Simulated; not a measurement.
# TaSeS (P3m1): single point with PBEsol

Aim: the single point of TaSeS with PBEsol.

Program: an electronic-structure code. These are calculated values, not measurements. Logs are shortened: lines on timing, memory, paths and dates and some standing lists are left out, and cuts for length are marked.

## (1) The crystal as given

The structure is trigonal, space group P3m1 (No. 156). Conventional cell: a = 3.433 Å, b = 3.433 Å, c = 6.400 Å, α = 90.00°, β = 90.00°, γ = 120.00°. Ta (site symmetry 3m) has 3 S at 2.49 Å and 3 Se at 2.62 Å as nearest neighbours. Se (site symmetry 3m) has 3 Ta at 2.62 Å as nearest neighbours. Around S (site symmetry 3m) lie 3 Ta at 2.49 Å.

The cell comes from a database or a generator and needn't be the stable form of this composition.

## (2) Single point, PBEsol

Input file input.yaml:

```yaml
crystal:
  lattice:
    - [3.4333277683, 0.0, 0.0]
    - [-1.7166638842, 2.9733490669, 0.0]
    - [0.0, 0.0, 6.39995]
  atoms:
    - { symbol: Ta, position: [0.0, 0.0, 0.010597] }
    - { symbol: Se, position: [0.6666666667, 0.3333333333, 0.743908] }
    - { symbol: S, position: [0.3333333333, 0.6666666667, 0.245495] }
kpoints:
  mp_grid: { grid: [5, 5, 2] }
scf:
  occupations: { method: fermi_dirac, width: 0.03 }
hamiltonian:
  xc: pbesol
  pseudopotentials: { kind: all_electron, lapw: { basis_error: 0.002 } }
output:
  forces: true
  stress: true
  eigenvalues: true
```

Potentials or basis: all-electron LAPW, scalar-relativistic.

The run is started by

```
dft run input.yaml --threads 2 --pin off --max-ram 8192MiB --backend cpu --events-out ev --progress --plain --runs-dir out
```

Standard output:

```text
Warning: RAYON_NUM_THREADS=2 ignored (pool sized by the plan → 2); use --threads N
LAPW: plane waves up to 8.354 Å⁻¹, error target 2.0e-3 eV per atom; small_component_spin mean_spin; S in spheres of 1.109 Å, 14 of its electrons in bands, Dirac shells []; Se in spheres of 1.237 Å, 24 of its electrons in bands, Dirac shells []; Ta in spheres of 1.379 Å, 43 of its electrons in bands, Dirac shells [] (how accurate: hamiltonian.pseudopotentials.lapw.basis_error, Limitations)
Engine: dft, aarch64-unknown-linux-gnu
Pseudopotentials: kind: all_electron
Pseudopotential: Ta, LAPW, valence charge 43, lapw/all_electron/scalar/gaussian/Ta, Koelling and Harmon's equation, gaussian nucleus
Pseudopotential: Se, LAPW, valence charge 24, lapw/all_electron/scalar/gaussian/Se, Koelling and Harmon's equation, gaussian nucleus
Pseudopotential: S, LAPW, valence charge 14, lapw/all_electron/scalar/gaussian/S, Koelling and Harmon's equation, gaussian nucleus
Functional definition: PBEsol
  exchange = pbesol_x
  correlation = pbesol_c
Crystal: 3 atoms, lattice volume = 65.334 Å³
Basis set: ecut = 265.9074350296684 eV, 659 PW (Γ), exchange–correlation at level 2
Bands: 49, of which v1, the nominal top of the filled ones, is band 41 counted from 1 (40 counted from 0)
Symmetry: 6 space group operations
Space group: P3m1 (ITA 156), of the structure as read, at distance tolerance 4.0e-5 Å
k-points: 10 of 50 (time reversal used)
Non-local potential: Ta, projectors of the file, none
Non-local potential: Se, projectors of the file, none
Non-local potential: S, projectors of the file, none
Initial density: superposition of atomic densities (chi_scale 0.1, normalization cell, long waves kept (reshape's long-wave potential 0.31 eV rms))
Initial wavefunctions: plane waves of lowest kinetic energy (no species holds an atomic orbital)
Functional: x = pbesol(κ = 0.804, μ = 0.12345679012345678), c = pbesol(β = 0.046)
iter 1 solved again at ethr=1.36e-3 eV; its pass at ethr=1.00e-1 eV (dr2=1.10e0 eV) is discarded
SCF iter   1: F=—  HF=-501372.972239 eV  |F-HF|=—  |Δ(HF+E_count)|=         —  Δρ=3.58e-2  dr2=1.10e0  ethr=1.36e-3  ⟨swp⟩=2.1  Hψ=3051  notcnv=0
preconditioner: auto → LDOS  [metal: Δε(μ)=0.080 eV  Ē_g=17.009 eV  σ=0.030 eV  W_gap=0.47  n_scr=22 (ndim 8)  ℏωp=25.6 eV  f_vac=0.174  D(μ)=0.92/eV (n_scr^D=2)  β→1.0]
SCF iter   2: F=—  HF=-501372.716939 eV  |F-HF|=—  |Δ(HF+E_count)|=   2.55e-1  Δρ=1.91e-2  dr2=2.66e-1  ethr=1.36e-3  ⟨swp⟩=3.0  Hψ=1630  notcnv=0
iter 3 solved again at ethr=2.16e-5 eV; its pass at ethr=3.29e-4 eV (dr2=1.75e-2 eV) is discarded
SCF iter   3: F=—  HF=-501372.543189 eV  |F-HF|=—  |Δ(HF+E_count)|=   1.74e-1  Δρ=4.60e-3  dr2=1.75e-2  ethr=2.16e-5  ⟨swp⟩=2.0  Hψ=2627  notcnv=0
SCF iter   4: F=—  HF=-501372.507364 eV  |F-HF|=—  |Δ(HF+E_count)|=         —  Δρ=2.19e-3  dr2=3.79e-3  ethr=2.16e-5  ⟨swp⟩=2.0  Hψ=1452  notcnv=0
the basis was enlarged: its passes take 136.2 KiB over the memory plan, 2 of 2 planned eigensolver slots
SCF iter   5: F=—  HF=-501372.504825 eV  |F-HF|=—  |Δ(HF+E_count)|=   2.54e-3  Δρ=5.34e-4  dr2=1.44e-4  ethr=4.68e-6  ⟨swp⟩=2.0  Hψ=1453  notcnv=0
SCF iter   6: F=—  HF=-501372.504846 eV  |F-HF|=—  |Δ(HF+E_count)|=   2.12e-5  Δρ=9.66e-5  dr2=4.62e-6  ethr=1.78e-7  ⟨swp⟩=2.0  Hψ=1448  notcnv=0
SCF iter   7: F=—  HF=-501372.504842 eV  |F-HF|=—  |Δ(HF+E_count)|=   3.92e-6  Δρ=3.11e-5  dr2=5.62e-7  ethr=5.70e-9  ⟨swp⟩=2.0  Hψ=1448  notcnv=0
SCF iter   8: F=-501372.504842 eV  HF=-501372.504842 eV  |F-HF|=3.54e-8  |Δ(HF+E_count)|=   8.98e-8  Δρ=7.46e-6  dr2=6.03e-8  ethr=6.94e-10  ⟨swp⟩=2.2  Hψ=1450  notcnv=0
SCF 1 converged in 8 iterations: F = -501372.504842 eV  dr2 = 6.03e-8
SCF converged after 8 iterations
Free energy (F): -501372.504842 eV
Harris-Foulkes:  -501372.504842 eV  (|F-HF|=3.54e-8)
Internal energy: -501372.502390 eV  (E = F + TS)
E sigma→0 (E₀):  -501372.503616 eV
Entropy (-TS):   -0.002452 eV (-0.817 meV/atom)
Fermi energy:    12.404793 eV
--- Per-component energies (eV) ---
  E_band       = -7374.615552
  E_kinetic    = 552281.523256
  E_xc         = -11526.289631
  E_electrostatic = -1042127.736015  (all electrons and nuclei)
  E_smearing   = -0.002452  (= −TS)
  E_closure    = 0.000000  (closes the sum)
  E_atoms      = -501351.039884  (free atoms, spherical and without spin; not in F)
  Σ components = -501372.504842   (vs F -501372.504842, Δ=0.00e0)
  Basis errors (estimates in eV, not in F): energy 6.7e-4 per atom: plane waves 5.9e-4 (3.4e-4 summed), levels above the bands 2.1e-127, relativity 6.9e-8, radial functions 7.7e-5, core shells 4.2e-8; eigenvalues (radial functions only) 2.4e-6; not estimated: angular momenta, meshes, grids; target (lapw.basis_error) 2.0e-3; muffin-tin radii S 1.109 Å, Se 1.237 Å, Ta 1.379 Å
--- Forces (eV/Å), atoms counted from 1 ---
  atom   1  Ta     0.00000000     0.00000000    -0.30287094
  atom   2  Se    -0.00000000    -0.00000000     0.62243913
  atom   3  S     -0.00000000     0.00000000    -0.31956836
  max |Σ_I F_I| component: 1.79e-7 eV/Å
--- Stress (GPa, compression-positive) ---
       -3.818087       0.000000       0.000000
        0.000000      -3.818087       0.000000
        0.000000       0.000000      -4.228907
  P = ⅓ Tr σ = -3.9550 GPa (-39.550 kbar)
--- Band table (eV; the first three rows and the last of 10) ---
  k-point 0: bands = ["-383.4233", "-383.4233", "-383.3944", "-205.2097", "-205.2097", "-205.1835", "-205.1778", "-205.1778", "-195.2786", "-193.0492", "-138.1057", "-138.1057", "-138.1032", "-134.9464", "-134.9464", "-134.9382", "-56.4011", "-35.3865", "-35.3865", "-35.3788", "-35.3788", "-35.3755", "-22.8520", "-22.8520", "-22.8296", "-8.2988", "-8.2767", "-8.2521", "-8.2521", "-8.2406", "-8.2338", "-8.2338", "-2.2923", "-0.7752", "5.8329", "8.8874", "8.8874", "10.8681", "12.1732", "12.1732", "12.3789", "12.5543", "12.5543", "16.1708", "16.1708", "16.7856", "17.6696", "21.4709", "21.4709"]
  k-point 1: bands = ["-383.4233", "-383.4233", "-383.3944", "-205.2097", "-205.2097", "-205.1835", "-205.1778", "-205.1778", "-195.2786", "-193.0492", "-138.1057", "-138.1057", "-138.1032", "-134.9464", "-134.9464", "-134.9382", "-56.4011", "-35.3865", "-35.3865", "-35.3788", "-35.3788", "-35.3755", "-22.8520", "-22.8520", "-22.8296", "-8.2988", "-8.2767", "-8.2521", "-8.2521", "-8.2406", "-8.2338", "-8.2338", "-2.0985", "-1.0980", "6.7729", "8.9064", "8.9064", "8.9775", "12.0744", "12.0744", "12.5386", "12.5386", "13.1669", "16.4283", "16.4283", "17.6857", "18.5767", "20.8446", "21.5907"]
  k-point 2: bands = ["-383.4233", "-383.4233", "-383.3944", "-205.2097", "-205.2097", "-205.1835", "-205.1778", "-205.1778", "-195.2786", "-193.0492", "-138.1057", "-138.1057", "-138.1032", "-134.9464", "-134.9464", "-134.9382", "-56.3980", "-35.3866", "-35.3861", "-35.3790", "-35.3785", "-35.3750", "-22.9289", "-22.8698", "-22.8145", "-8.2942", "-8.2814", "-8.2535", "-8.2500", "-8.2383", "-8.2362", "-8.2343", "-1.7761", "-0.6857", "6.4993", "8.0188", "9.0522", "9.3104", "10.8881", "10.9687", "12.0711", "13.3826", "13.7437", "15.9191", "16.2739", "18.6050", "19.4267", "20.8614", "21.2307"]
  k-point 9: bands = ["-383.4233", "-383.4233", "-383.3944", "-205.2097", "-205.2097", "-205.1835", "-205.1778", "-205.1778", "-195.2786", "-193.0492", "-138.1057", "-138.1057", "-138.1032", "-134.9465", "-134.9464", "-134.9382", "-56.3916", "-35.3864", "-35.3856", "-35.3790", "-35.3780", "-35.3741", "-23.0449", "-22.9513", "-22.7824", "-8.2912", "-8.2842", "-8.2538", "-8.2481", "-8.2396", "-8.2367", "-8.2332", "-0.5736", "-0.2307", "6.4114", "7.3801", "8.2782", "8.6116", "9.0397", "9.6576", "12.4960", "14.1990", "14.4963", "16.1151", "17.6421", "18.2666", "18.5102", "20.7893", "21.1004"]
```

Run time: 7.3 s. Hardware: 2 threads of Arm Neoverse V1, shared host; peak memory 0.35 GiB.

What came out:

```yaml
Free_energy: -501372.5048 eV
Pressure: -4.0 GPa
Largest_force: 0.622 eV/Å
Band_gap_on_the_k_mesh: none (metal or under the smearing width)
```

Forces in eV/Å, atoms in the order of the input:
```
Ta   0.000  0.000 -0.303
Se   0.000  0.000  0.622
S    0.000  0.000 -0.320
```

Caveat: the k mesh is coarse (spacing up to 0.49 Å⁻¹), so the values aren't converged; the k mesh is thin for a metal, which can move the energy by tens of meV per atom; this functional lacks dispersion, which binds the layers, so the pressure and a relaxed spacing across them are unreliable.
